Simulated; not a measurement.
# Stress against strain in Ga

```
CELL_PARAMETERS angstrom
1.38300 -4.02650 0.00000
1.38300 4.02650 0.00000
-0.11745 0.00000 3.32993
ATOMIC_POSITIONS crystal
Ga 0.86900 0.13100 0.25000
Ga 0.13100 0.86900 0.75000
```

Atoms are numbered in the order listed.

Conventional cell: a = 2.766 Å, b = 8.053 Å, c = 3.332 Å, α = 90.00°, β = 92.02°, γ = 90.00°. Around Ga (atom 1) lie 8 Ga at 2.69 to 2.92 Å.

The structure is an experimental refinement, used without relaxation.

The calculation used DFT, PBE, all-electron LAPW, scalar-relativistic.

Sampling and basis: a Γ-centred 14×14×11 k mesh, Fermi–Dirac smearing of 0.03 eV, basis error target 0.5 meV/atom, no spin polarisation.

The strain is applied along the Cartesian axes of the cell as listed (the other components stay zero). Fractional coordinates are held (clamped ions).

σ is the change of stress from the unstrained cell, whose pressure is 1.76 GPa (positive in compression); in σ tension is positive, so slopes are stress–strain coefficients at that pressure. In a metal the k mesh adds noise.

Only quantities that a quadratic follows smoothly over the whole series are listed; rougher ones are left out.

```csv
εzz,σzz (GPa),σxx (GPa)
-0.0300,-2.58,-1.72
-0.0200,-1.58,-1.20
0.0000,0.00,0.00
0.0100,0.90,0.41
0.0200,1.76,0.77
0.0300,2.26,1.29
```

Fit the series and read off the stiffness at zero strain.

Least-squares fits y = p0 + p1 x + p2 x² to the rows give σzz (GPa): p1 = 81.6, p2 = -250; σxx (GPa): p1 = 49.9, p2 = -190. So C33 = 82 GPa and C13 = 50 GPa, for these axes.

One run, at εzz = -0.0100, is withheld. Predict its row.

The fits give -0.74, -0.59; the run gave -0.69, -0.67.

Time and hardware: 7 timed runs behind this (inputs of 2 atoms) took 72 to 89 s of wall time each (median 86 s), on one thread of Intel Xeon 6975P-C (Granite Rapids) or Intel Xeon Platinum 8488C (Sapphire Rapids). Launch command: `dft run input.yaml --threads 1 --pin off --max-ram 3072MiB --backend cpu --events-out ev --progress --plain --runs-dir out`. The hosts were shared, so the times are rough. The program was a development build.
